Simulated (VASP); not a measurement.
Runs of VASP 6.6.1 on LaSi3Ir. The structure is tetragonal, space group I4mm (No. 107). Conventional cell: a = 4.278 Å, b = 4.278 Å, c = 9.830 Å, α = 90.00°, β = 90.00°, γ = 90.00°. Ir (site symmetry 4mm) has 5 Si at 2.38 to 2.40 Å as nearest neighbours. La (site symmetry 4mm) is surrounded by 12 Si at 3.15 to 3.34 Å and 5 Ir at 3.39 Å. Si (site symmetry 4mm) has 1 Ir at 2.40 Å and 4 Si at 2.60 Å as nearest neighbours. Si (site symmetry 2mm) has 2 Ir at 2.38 Å and 2 Si at 2.60 Å as nearest neighbours. 

```tsv
level	cell	target pressure	gap on the mesh (eV)	pressure (GPa)	relaxed volume (Å³/atom)	largest force (eV/Å)
PBE	relaxed to 2 GPa	2 GPa	none	2.0	-	0.01
PBEsol	relaxed	-	none	0.0	17.77	0.02
PBE	relaxed to 5 GPa	5 GPa	none	5.0	-	0.01
PBE	relaxed to 10 GPa	10 GPa	none	10.0	-	0.01
PBE	relaxed	-	none	0.0	(a)	0.02
```

Alike in all rows: task relaxation of cell and atoms; potentials or basis VASP PAW PBE potentials, release 64 (Ir, La, Si); no spin polarisation; k mesh 7 × 7 × 7; cutoff (eV) 600; smearing fermi-dirac 0.05 eV.

Q: Fill in the values left out.

A: (a) 18.27.

Caveats: the cell is relaxed towards a set pressure, so the enthalpy falls and the energy may rise (some runs); the PAW data sets were made with another functional, which shifts forces and pressure a little (some runs).

A k mesh can miss the band edges, and the runs leave out spin-orbit coupling on Ir, La.

A gap of «none» marks a metal or a gap under the smearing width.

Wall time of the runs with 5 atoms in the input: PBE cell relaxation (4 runs), 11 to 18 min each; PBEsol cell relaxation, 19 min. They ran on one MPI rank of Intel Xeon Platinum 8375C (Ice Lake) or Intel Xeon Platinum 8488C (Sapphire Rapids). Launch command: `mpirun -np 1 vasp_std > vasp.out`. This isn't a like-for-like benchmark. The hosts were shared, so the times are rough.
